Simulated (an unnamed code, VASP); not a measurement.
## Li2O: VASP beside the unnamed code

```
Li O
1.0
     0.00000    2.31310    2.31310
     2.31310    0.00000    2.31310
     2.31310    2.31310    0.00000
Li O
2 1
Direct
  0.75000 0.75000 0.75000
  0.25000 0.25000 0.25000
  0.00000 0.00000 0.00000
```

The cell comes from a database or a generator and needn't be the stable form of this composition.

Alike in both runs: functional PBE; k mesh 8 × 8 × 8; occupations gaussian, width 0.02 eV; no spin polarisation.

The unnamed code relaxed the structure, and its values are those at the end. VASP's run is a single point on that final structure, the one shown.

|  | VASP | unnamed code |
| --- | --- | --- |
| version | VASP 6.6.1 | unnamed code |
| potentials or method | VASP PAW PBE potentials, release 64 (Li_sv, O) | scalar-relativistic, plane waves, PAW |
| plane-wave cutoff (eV) | 520 | 420 |
| valence electrons in the cell | 12 | 12 |

VASP gave:

```
gap on the k mesh at the Fermi level (eV) : 4.96
least direct gap on the mesh (eV)         : 5.24
```

Which values does the unnamed code return?

gap on the k mesh at the Fermi level (eV): 4.98; least direct gap on the mesh (eV): 5.23.

The functional is the same, so the differences come from potentials, cutoffs and numerics.

 A k mesh can miss the band edges. Expect the measured gap to be larger: semilocal functionals such as PBE lack the derivative discontinuity.

Time and hardware:

|  | VASP | unnamed code |
| --- | --- | --- |
| wall time | not given | 1.7 s |
| run on | 1 core | 4 threads |
| processor | Intel Xeon Platinum 8488C (Sapphire Rapids) | Arm Neoverse V1 |
| launch command | `mpirun -np 1 vasp_std > vasp.out` | `dft run input.yaml --threads 4 --pin off --max-ram 6144MiB --backend cpu --events-out ev --progress --plain --runs-dir out` |

Each run was timed once on a host shared with other jobs, which can slow it. The unnamed code's time covers its whole relaxation, of 6 steps. The unnamed code was a development build.
